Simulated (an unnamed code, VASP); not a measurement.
Ba2SrTi3O9 in VASP and in the unnamed code

POSCAR

```
Ba2SrTi3O9
1.0
    2.8222070000     -8.4547630000      0.0000000000
    2.8222070000      8.4547630000      0.0000000000
    0.0000000000      0.0000000000      4.0980360000
Ba Sr Ti O
2 1 3 9
Direct
    0.6669870000      0.3330130000      0.0050180000
    0.3330130000      0.6669870000      0.0050180000
    0.0000000000      0.0000000000      0.9951750000
    0.1646690000      0.8353310000      0.4862590000
    0.8353310000      0.1646690000      0.4862590000
    0.5000000000      0.5000000000      0.4857400000
    0.1626000000      0.8374000000      0.0355230000
    0.8374000000      0.1626000000      0.0355230000
    0.5000000000      0.5000000000      0.0356050000
    0.8347130000      0.6712300000      0.5270390000
    0.5000000000      0.0000000000      0.5218630000
    0.1652870000      0.3287700000      0.5270390000
    0.3287700000      0.1652870000      0.5270390000
    0.0000000000      0.5000000000      0.5218630000
    0.6712300000      0.8347130000      0.5270390000
```

INCAR.step1

```
ALGO     = Normal         # electronic algorithm
EDIFF    = 1E-4           # SCF threshold, eV
ENCUT    = 520            # plane-wave cutoff, eV
GGA      = PE             # functional
ISMEAR   = -1             # smearing method
LASPH    = T              # aspherical terms in the spheres
LCHARG   = F              # write CHGCAR
LREAL    = Auto         
LWAVE    = T              # write WAVECAR
NBANDS   = 73             # bands
NELM     = 100            # most SCF steps
PREC     = Accurate       # precision mode
SIGMA    = 0.02           # smearing width, eV
```

The input INCAR.step2:

```
ALGO     = Normal         # electronic algorithm
EDIFF    = 1E-8           # SCF threshold, eV
ENCUT    = 520            # plane-wave cutoff, eV
ISIF     = 2              # what is computed and relaxed
ISMEAR   = -1             # smearing method
ISTART   = 1            
LASPH    = T              # aspherical terms in the spheres
LCHARG   = F              # write CHGCAR
LEFG     = T            
LMIXTAU  = T            
LREAL    = Auto         
LWAVE    = F              # write WAVECAR
METAGGA  = R2SCAN         # meta-GGA
NBANDS   = 73             # bands
NELM     = 100            # most SCF steps
PREC     = Accurate       # precision mode
SIGMA    = 0.02           # smearing width, eV
```

The input KPOINTS:

```
k-points
0
Gamma
  4 4 5
```

Input for the unnamed code:

```yaml
crystal:
  lattice:
    - [2.822207, -8.454763, 0.0]
    - [2.822207, 8.454763, 0.0]
    - [0.0, 0.0, 4.098036]
  atoms:
    - { symbol: Ba, position: [0.666987, 0.333013, 0.005018] }
    - { symbol: Ba, position: [0.333013, 0.666987, 0.005018] }
    - { symbol: Sr, position: [0.0, 0.0, 0.995175] }
    - { symbol: Ti, position: [0.164669, 0.835331, 0.486259] }
    - { symbol: Ti, position: [0.835331, 0.164669, 0.486259] }
    - { symbol: Ti, position: [0.5, 0.5, 0.48574] }
    - { symbol: O, position: [0.1626, 0.8374, 0.035523] }
    - { symbol: O, position: [0.8374, 0.1626, 0.035523] }
    - { symbol: O, position: [0.5, 0.5, 0.035605] }
    - { symbol: O, position: [0.834713, 0.67123, 0.527039] }
    - { symbol: O, position: [0.5, 0.0, 0.521863] }
    - { symbol: O, position: [0.165287, 0.32877, 0.527039] }
    - { symbol: O, position: [0.32877, 0.165287, 0.527039] }
    - { symbol: O, position: [0.0, 0.5, 0.521863] }
    - { symbol: O, position: [0.67123, 0.834713, 0.527039] }
kpoints:
  mp_grid: { grid: [4, 4, 5] }
scf:
  occupations: { method: fermi_dirac, width: 0.02 }
hamiltonian:
  xc: r2scan
  pseudopotentials: { kind: paw }
output:
  forces: true
  stress: true
  populations: true
  efg:
    quadrupole_moments_barn: { Ba: 0.236, Sr: 0.305, Ti: 0.247, O: -0.02558 }
    contact_densities: true
```

Alike in both runs: task electric field gradients; functional r2SCAN; k mesh 4 × 4 × 5; occupations fermi-dirac, width 0.02 eV; no spin polarisation.

|  | VASP | unnamed code |
| --- | --- | --- |
| version | VASP 6.6.1 | unnamed code |
| potentials or method | VASP PAW PBE potentials, release 64 (Ba_sv, Sr_sv, Ti_sv, O) | plane-wave PAW, scalar-relativistic |
| plane-wave cutoff (eV) | 520 | 500 |
| valence electrons in the cell | 120 | 120 |

```csv
,VASP,unnamed code,unnamed code less VASP
gap on the k mesh at the Fermi level (eV),2.17,2.18,+0.006
pressure (GPa),-3.6,-5.1,-1.48
largest component of the traceless stress (GPa),0.08,0.00,-0.081
rms of the force components (eV/Å),0.048,0.088,+0.0401
Vzz of the field gradient on the site that differs most (V/Å²),16.2,17.1,+0.90
```

Atom by atom the forces differ by 0.055 eV/Å (rms over components). The unnamed code warned: «gradients_without_spin_orbit».

Caveats: the PAW data sets were made with another functional, which shifts forces and pressure a little (VASP); spin-orbit coupling is left out, which moves the levels of the heavy elements; an odd mesh through Γ misses points on the zone boundary, where band edges often lie. r2SCAN opens gaps a little over a GGA but as a rule still falls short of measured ones.

Time and hardware:

|  | VASP | unnamed code |
| --- | --- | --- |
| wall time | not given | 90 s |
| run on | 1 core | 1 thread |
| processor | Intel Xeon Platinum 8559C (Emerald Rapids) | Arm Neoverse V2 |
| launch command | `mpirun -np 1 vasp_std > vasp.out` | `dft run input.yaml --threads 1 --pin off --max-ram 2560MiB --backend cpu --events-out ev --progress --plain --runs-dir out` |

Each run was timed once on a host shared with other jobs, which can slow it. A time includes anything else that the run computed. The unnamed code was a development build.
